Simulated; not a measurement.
**A run on TiSi that went wrong**

Intended: TiSi, r2SCAN, plane waves and PAW. The input:

```yaml
crystal:
  lattice:
    - [3.798949, 0.0, 0.0]
    - [0.0, 1.806697, 2.139481]
    - [0.0, -1.806697, 2.139481]
  atoms:
    - { symbol: Ti, position: [0.0, 0.044836, 0.044836], spin: 2.0 }
    - { symbol: Si, position: [0.5, 0.556664, 0.556664] }
basis:
  ecutwfc: 500
kpoints:
  mp_grid: { grid: [12, 16, 16] }
hamiltonian:
  xc: r2scan
scf:
  occupations: { method: gaussian, width: 0.1 }
output:
  forces: true
  stress: true
  eigenvalues: true
  populations: true
magnetization:
  spin_polarized: false
```

Command:

```bash
dft run input.yaml --threads 1 --pin off --max-ram 2560MiB --backend cpu --events-out ev --progress --plain --runs-dir out
```

From the log:

```text
Error: inconsistent input (magnetization.spin_polarized): false but per-atom `spin:`, `per_species`, `initial_magnetization`, `magnetic_field`, or `spin_locking` is set
```

**Question.** Why did this happen?

**Answer.** The fault is starting moments without spin polarisation. Moments need two spin channels. The cure is the moments removed, as this run is meant to be without spin (a magnetic crystal would need spin polarisation switched on instead).

The change to the input:

```diff
 crystal:
   atoms:
-    - { symbol: Ti, position: [0.0, 0.044836, 0.044836], spin: 2.0 }
+    - { symbol: Ti, position: [0.0, 0.044836, 0.044836] }
-magnetization:
-  spin_polarized: false
```

Result of the mended run: a largest force of 0.043 eV/Å, no gap.

The mended run took 50 s on 1 thread of Intel(R) Xeon(R) Platinum 8259CL CPU @ 2.50GHz (Skylake/Cascade Lake), on a shared host, peak memory 0.66 GiB.